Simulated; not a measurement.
# BaCd: energy from the work of forces and stress

```xyz
2
Lattice="4.2520 0.0000 0.0000 0.0000 4.2520 0.0000 0.0000 0.0000 4.2520" Properties=species:S:1:pos:R:3 pbc="T T T"
Ba    0.0000    0.0000    0.0000
Cd    2.1260    2.1260    2.1260
```

Level of theory: DFT PBE, scalar-relativistic, plane waves, PAW.

Plane waves to 420 eV, a k mesh through Γ of 10×10×10 on the computed 2-atom cell and Gaussian smearing (0.10 eV); no spin polarisation.

At the start the stress (GPa, compression positive, xx yy zz yz xz xy) is 0.18 0.18 0.18 0.00 0.00 0.00 and all forces are under 0.005 eV/Å. Each variant moves atoms by u and then strains the cell by ε, so an atom ends at (r + u)(1 + ε); shears are tensor components, each standing twice in ε. The starting volume is 76.87 Å³.

Variant 1: strain (xx yy zz yz xz xy, %) -2.11 -2.11 -2.11 0.00 0.00 0.00. There the stress is 1.67 1.67 1.67 0.00 0.00 0.00 GPa.

Variant 2: strain (xx yy zz yz xz xy, %) -3.01 -3.01 -3.01 0.00 0.00 0.00. There the stress is 2.45 2.45 2.45 0.00 0.00 0.00 GPa.

Variant 3: strain (xx yy zz yz xz xy, %) -1.15 -1.15 -1.15 0.00 0.00 0.00. There the stress is 0.94 0.94 0.94 0.00 0.00 0.00 GPa.

Variant 4: strain (xx yy zz yz xz xy, %) 3.86 3.86 3.86 0.00 0.00 0.00. There the stress is -1.67 -1.67 -1.67 0.00 0.00 0.00 GPa.

Problem. Estimate each change of free energy from forces and stresses by the trapezoid rule along the path (r + tu)(1 + tε), t from 0 to 1, and compare with the computed change.

Solution. The derivative of the energy along the path is −F·u(1 + tε) for the atoms and −V σ(1 + tε)⁻¹ : ε for the cell, with F, σ and V taken at t (σ positive in compression; 1 eV/Å³ = 160.2 GPa). Averaging t = 0 and t = 1 gives, in meV per atom:
```
variant work on atoms work on cell sum computed
      1            0.0          13.4  13.4      13.1
      2            0.0          26.9  26.9      25.8
      3            0.0           4.5   4.5       4.4
      4            0.0          22.6  22.6      24.2
```

The rule is exact for a quadratic energy surface and overshoots a term ct³ by c/2, so the difference between the last two columns measures the net anharmonic part along the path (terms of opposite sign can cancel, and the finite basis adds a little): 1 to 7 % here.

Timing: 5 timed runs behind this (PBE single point; inputs of 2 atoms) took 2.3 to 5.7 s of wall time each (median 2.7 s), on one thread (processor not recorded). The program was a development build.
